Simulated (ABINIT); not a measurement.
Li2O: single point with PBE

Crystal: Li2O.

```
O Li
1.0
     0.00000    2.32685    2.32685
     2.32685    0.00000    2.32685
     2.32685    2.32685    0.00000
O Li
1 2
Direct
  0.00000 0.00000 0.00000
  0.25000 0.25000 0.25000
  0.75000 0.75000 0.75000
```

The cell comes from a database or a generator and needn't be the stable form of this composition.

```
Program             : ABINIT 10.8.3 (patched build)
Task                : single point
Functional          : PBE
Potentials or basis : unnamed-code NC PBE
Cutoff              : 1252 eV
k mesh              : 10 × 10 × 10
Occupations         : fermi-dirac, width 0.05 eV
Spin                : no spin polarisation
```

| Property | Result |
| --- | --- |
| Pressure | -1.5 GPa |
| Band gap on the k mesh | 4.95 eV, indirect (least direct gap 5.11 eV) |
| Valence electrons inside the program's atomic spheres | O 6.19; Li 2.42 |

Levels at points of the mesh, in eV from the valence-band top:
```
           k point  band 2  band 3  band 4  band 5  band 6  band 7  band 8  band 9  band 10
(0.00, 0.00, 0.00)  -42.68  -15.38    0.00    0.00    0.00    5.11   11.81   11.81    11.81
(0.50, 0.00, 0.00)  -42.82  -15.17   -2.71   -0.43   -0.43    9.07    9.59   11.95    11.95
(0.50, 0.50, 0.00)  -42.77  -15.12   -1.58   -1.34   -1.34    4.95   13.33   13.33    14.42
```

It took 30 s on 1 thread of Arm Neoverse V2, on a shared host, peak memory 0.09 GiB.

A k mesh can miss the band edges. A hybrid or GW would open this gap; PBE tends to underestimate it.
